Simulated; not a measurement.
**BaCo2As2 (I4/mmm): equation of state**

One table from this session's results is given with a row withheld; the runs are named, their logs left out.

Method: DFT PBE, scalar-relativistic, plane waves, PAW.

**The system as given**

It takes space group I4/mmm (No. 139, tetragonal). The conventional cell has a = 3.966 Å, b = 3.966 Å, c = 12.604 Å, α = 90.00°, β = 90.00°, γ = 90.00°. Around Ba (site symmetry 4/mmm) lie 8 As at 3.40 Å and 8 Co at 3.72 Å. Around Co (site symmetry -4m2) lie 4 As at 2.33 Å. As (site symmetry 4mm) has 4 Co at 2.33 Å as nearest neighbours.

Structure file:

```
Ba Co As
1.0
    -1.98292    1.98292    6.30194
     1.98292   -1.98292    6.30194
     1.98292    1.98292   -6.30194
Ba Co As
1 2 2
Direct
  0.00000 0.00000 0.00000
  0.75000 0.25000 0.50000
  0.25000 0.75000 0.50000
  0.65314 0.65314 0.00000
  0.34686 0.34686 0.00000
```

An earlier run at PBE left this cell at 19.823 Å³/atom and 0.00 GPa (14×14×14 mesh).

Volume factors to run: 0.980, 1.020, 0.960, 1.040.

Set-up of the first run:

input.yaml reads:

```yaml
crystal:
  lattice:
    - [-1.9696154085, 1.9696154085, 6.2596467057]
    - [1.9696154085, -1.9696154085, 6.2596467057]
    - [1.9696154085, 1.9696154085, -6.2596467057]
  atoms:
    - { symbol: Ba, position: [0.0, 0.0, 0.0] }
    - { symbol: Co, position: [0.75, 0.25, 0.5], spin: 0.52 }
    - { symbol: Co, position: [0.25, 0.75, 0.5], spin: 0.52 }
    - { symbol: As, position: [0.6531431375, 0.6531431375, 0.0] }
    - { symbol: As, position: [0.3468568625, 0.3468568625, 0.0] }
basis:
  ecutwfc: 420
  ecutrho_ratio: 4
kpoints:
  mp_grid: { grid: [14, 14, 14] }
hamiltonian:
  xc: pbe
scf:
  occupations: { method: gaussian, width: 0.05 }
output:
  forces: true
  stress: true
  eigenvalues: true
  populations: true
magnetization:
  spin_polarized: true
relax:
  f_tol: 0.01
  max_steps: 40
  cell: { stress_tol: 0.1, fix: [volume] }
```

Run with:

```
dft run input.yaml --threads 4 --pin off --max-ram 10240MiB --backend cpu --events-out ev --progress --plain --runs-dir out
```

Steps of the session up to this table: Volume × 0.980; Scaling the volume by 1.020; At 0.960 of the relaxed volume; Volume × 1.040.

One of the session's tables, all rows but one given; the rest of the session is left out.

It belongs to the step «Energy and pressure against volume». 

| volume (Å³/atom) | energy (meV/atom) | pressure (GPa) | moment of atom 2 (μB) |
| --- | --- | --- | --- |
| 19.030 | 7.49 | 3.15 | 0.43 |
| 19.427 | ? | ? | ? |
| 19.823 | 0.00 | 0.00 | 0.47 |
| 20.220 | 1.67 | -1.31 | 0.50 |
| 20.616 | 6.34 | -2.46 | 0.53 |

**Question.** Estimate the row for volume (Å³/atom) = 19.427.

Worked estimate for «energy (meV/atom)». A straight line through the neighbours (19.030, 7.49) and (19.823, 0.00) gives 7.49 + (0.00 − 7.49) × (19.427 − 19.030) / (19.823 − 19.030) = 3.74; a parabola fitted to 3 rows on both sides gives 1.94.

**Answer.** energy (meV/atom): 1.79; pressure (GPa): 1.49; moment of atom 2 (μB): 0.45. In «energy (meV/atom)» the line misses by +1.95 and the parabola by +0.15.

Caveats from the session: Warnings in the runs' records: stability check not made.

Time and hardware: 5 of the runs behind this (inputs of 5 atoms) needed 4.5 to 5.5 min of wall time each (median 5.2 min), on 4 threads of Intel Xeon at 2.5 GHz (Skylake/Cascade Lake). The hosts were shared, and the program was a development build.
